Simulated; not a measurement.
**Bi2Se3 — experiment and calculation at the nuclei**

Cell of run 1: a Materials Project structure (computed, not necessarily an observed phase).

```yaml
crystal:
  lattice:
    - [2.09568, 1.20994, 9.97623]
    - [-2.09568, 1.20994, 9.97623]
    - [0.00000, -2.41989, 9.97623]
  atoms:
    - { symbol: Bi, position: [0.39843, 0.39843, 0.39843] }
    - { symbol: Bi, position: [0.60157, 0.60157, 0.60157] }
    - { symbol: Se, position: [0.00000, 0.00000, 0.00000] }
    - { symbol: Se, position: [0.21571, 0.21571, 0.21571] }
    - { symbol: Se, position: [0.78429, 0.78429, 0.78429] }
```

Atoms are numbered from 1 in the order listed; like atoms form one site, named after its first atom.

All runs are DFT with the program (plane waves and PAW, scalar-relativistic unless spin–orbit coupling is named, Γ-centred meshes, Fermi–Dirac smearing) in this cell.

Run 1: PBE, atoms as given; 420 eV, 8×8×8 k-points, smearing 0.02 eV.
Run 2: r2SCAN, at the relaxed atoms; 500 eV, 8×8×8 k-points, smearing 0.02 eV.
Run 3: PBE with spin–orbit coupling, at the relaxed atoms; 420 eV, 8×8×8 k-points, smearing 0.02 eV.
Run 4: LDA, at the relaxed atoms; 420 eV, 8×8×8 k-points, smearing 0.02 eV.

Relaxed positions (PBE, cell held):

```
CELL_PARAMETERS angstrom
2.09568 1.20994 9.97623
-2.09568 1.20994 9.97623
0.00000 -2.41989 9.97623
ATOMIC_POSITIONS crystal
Bi 0.39818 0.39818 0.39818
Bi 0.60182 0.60182 0.60182
Se 0.00000 0.00000 0.00000
Se 0.21632 0.21632 0.21632
Se 0.78368 0.78368 0.78368
```

²⁰⁹Bi: I = 9/2, Q = -516.0 mb (Pyykkö 2018). C_Q = eQV_zz/h. ν_Q = 3|C_Q|/[2I(2I − 1)].

Task: Give ν_Q of ²⁰⁹Bi for each run, and set them against experiment.

Result: 

| quantity | unit | measured | run 1 | run 2 | run 3 | run 4 |
| --- | --- | --- | --- | --- | --- | --- |
| ν_Q of ²⁰⁹Bi | MHz | 0.176 | 0.197 | 0.567 | 0.439 | 0.170 |

For the ν_Q of ²⁰⁹Bi, the closest is run 4 (-3 %), the farthest run 2 (+222 %).

**Where the measured values come from.**

“Hyperfine coupling and spin polarization in the bulk of the topological insulator Bi2Se3”, 2014, arxiv:1407.1040 reports, for a bulk crystal: ν_Q of ²⁰⁹Bi 176 ± 2 kHz. On the ν_Q of ²⁰⁹Bi: satellite line spacing, not the full coupling constant e2qQ/h; common value for three n-doped samples.

The cell is a computed one and can differ from the measured cell by some per cent in volume. The runs hold the atoms at rest, while the measurements include thermal motion.

Newer work puts Q(²⁰⁹Bi) near −420 mb, which would lower these couplings by about a fifth. Semilocal functionals make gaps too small and can close them, so the real compound need not be a metal. In runs 1, 4 the gap is small for the k-mesh or the smearing, and small gradients can still move by 0.1 × 10²¹ V/m² or more. In run 3 there is no gap above 0.1 eV, so the gradients can move by 10 % or more with the k-mesh.

Run times: 4 timed runs behind this (inputs of 5 atoms) took 5 to 39 s of wall time each, on 4 threads of Intel Xeon 6975P-C (Granite Rapids). Launch command: `dft run input.yaml --threads 4 --pin off --max-ram 8192MiB --backend cpu --events-out ev --progress --plain --runs-dir out`. The hosts were shared, so the times are rough. The program was a development build.
